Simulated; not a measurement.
Rough cost of magnetic runs on ZrIr (Pm-3m), 1 thread of Arm Neoverse V1, on a shared host.

```
CELL_PARAMETERS angstrom
3.31800 0.00000 0.00000
0.00000 3.31800 0.00000
0.00000 0.00000 3.31800
ATOMIC_POSITIONS crystal
Zr 0.50000 0.50000 0.50000
Ir 0.00000 0.00000 0.00000
```

| run | functional, mesh | k points solved | bands | iterations | wall time (s) | peak memory (GiB) |
| --- | --- | --- | --- | --- | --- | --- |
| LAPW: total moment held at 0 μB | PBE, 12×12×12 | 84 | 42 | 12 | 43 | 0.65 |
| LAPW: total moment held at 0.2 μB | PBE, 12×12×12 | 84 | 42 | 13 | 75 | 0.66 |
| PAW: total moment held at 0.7 μB | PBE, 12×12×12 | 84 | 19 | 10 | 8.8 | 0.38 |
| LAPW: field of 300 T on the spins | PBE, 12×12×12 | 84 | 42 | 18 | 97 | 0.66 |
| LAPW: no spin polarisation | PBE, 12×12×12 | 84 | 42 | 10 | 35 | 0.47 |
| PAW: free moments from the typed start | PBE, 12×12×12 | 84 | 20 | 15 | 15 | 0.37 |
| PAW: total moment held at 2 μB | PBE, 12×12×12 | 84 | 20 | 10 | 10 | 0.38 |
| LAPW: total moment held at 0.7 μB | PBE, 12×12×12 | 84 | 42 | 12 | 70 | 0.66 |
| AE-PAW: total moment held at 0.2 μB | PBE, 12×12×12 | 84 | 21 | 13 | 20 | 0.61 |

(1) Roughly how much dearer is an iteration by LAPW than by PAW among the runs with the first row's mesh and spin treatment (collinear)?

Results:

(1) About 6 times (medians of wall time over iterations; times from a shared host are rough).
